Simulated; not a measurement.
YN: stiffness from a series of strains

```
CELL_PARAMETERS angstrom
0.00000 2.43850 2.43850
2.43850 0.00000 2.43850
2.43850 2.43850 0.00000
ATOMIC_POSITIONS crystal
Y 0.00000 0.00000 0.00000
N 0.50000 0.50000 0.50000
```

Atoms are numbered in the order listed.

The geometry is COD entry 9008768, unchecked; take it as a test cell.

Theory: DFT, LDA, all-electron LAPW, scalar-relativistic.

Sampling and basis: a Γ-centred 11×11×11 k mesh, Fermi–Dirac smearing of 0.03 eV, basis error target 1 meV/atom, no spin polarisation.

The strain is applied along the Cartesian axes of the cell as listed (the other components stay zero). Fractional coordinates are held (clamped ions).

σ is the change of stress from the unstrained cell, whose pressure is -5.94 GPa (positive in compression); in σ tension is positive, so slopes are stress–strain coefficients at that pressure.

Only quantities that a quadratic follows smoothly over the whole series are listed; rougher ones are left out.

| εxx = εyy | σzz (GPa) | σxx (GPa) |
| --- | --- | --- |
| -0.0200 | -3.21 | -9.02 |
| -0.0100 | -1.58 | -4.21 |
| 0.0000 | 0.00 | 0.00 |
| 0.0200 | 2.96 | 6.87 |

(1) Fit the series and read off the stiffness at zero strain.

(2) One run, at εxx = εyy = 0.0100, is withheld. Predict its row.

## Answers

(1) Least-squares fits y = p0 + p1 x + p2 x² to the rows give σzz (GPa): p1 = 154, p2 = -310; σxx (GPa): p1 = 397, p2 = -2700. So 2 C12 = 154 GPa and C11 + C12 = 397 GPa.

(2) The fits give 1.51, 3.71; the run gave 1.51, 3.68.

Time and hardware: 5 timed runs behind this (inputs of 2 atoms) took 14 to 23 s of wall time each (median 22 s), on one thread of Arm Neoverse V1 or Arm Neoverse V2. Launch command: `dft run input.yaml --threads 1 --pin off --max-ram 3072MiB --backend cpu --events-out ev --progress --plain --runs-dir out`. The hosts were shared, so the times are rough. The program was a development build.
